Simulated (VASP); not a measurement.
# LiMg: single point with PBEsol

Crystal: LiMg.

```xyz
2
Lattice="3.5471 0.0000 0.0000 0.0000 3.5471 0.0000 0.0000 0.0000 3.5526" Properties=species:S:1:pos:R:3 pbc="T T T"
Li    0.0000    0.0000    0.0000
Mg    1.7735    1.7735    1.7763
```

The cell comes from a database or a generator and needn't be the stable form of this composition.

The cell isn't the ideal one: strain +0.050 along x and y, +0.000 along z, atoms carried along.

- Program: VASP 6.6.1
- Task: single point
- Functional: PBEsol
- Potentials or basis: VASP PAW PBE potentials, release 64 (Li_sv, Mg)
- Cutoff: 520 eV
- k mesh: 14 × 14 × 14
- Occupations: gaussian, width 0.15 eV
- Spin: no spin polarisation

* Band gap on the k mesh: none (metal or under the smearing width)

Levels at points of the mesh, in eV from the Fermi level:
| k point | band 1 | band 2 | band 3 | band 4 | band 5 | band 6 |
| --- | --- | --- | --- | --- | --- | --- |
| (0.00, 0.00, 0.00) | -45.66 | -5.27 | 4.70 | 4.73 | 4.73 | 5.65 |
| (0.50, 0.00, 0.00) | -45.66 | -3.16 | -1.87 | 7.03 | 7.06 | 7.87 |
| (0.50, 0.50, 0.00) | -45.66 | -0.49 | -0.49 | 0.10 | 2.02 | 9.33 |
| (0.00, 0.00, 0.50) | -45.66 | -3.17 | -1.88 | 7.06 | 7.06 | 7.87 |
| (0.50, 0.00, 0.50) | -45.66 | -0.50 | -0.49 | 0.09 | 2.01 | 9.35 |
| (0.50, 0.50, 0.50) | -45.66 | 2.28 | 2.28 | 2.28 | 2.41 | 2.41 |

Wall time 74 s on 1 thread of Intel(R) Xeon(R) Platinum 8375C CPU @ 2.90GHz (Ice Lake), on a shared host, peak memory 0.25 GiB.
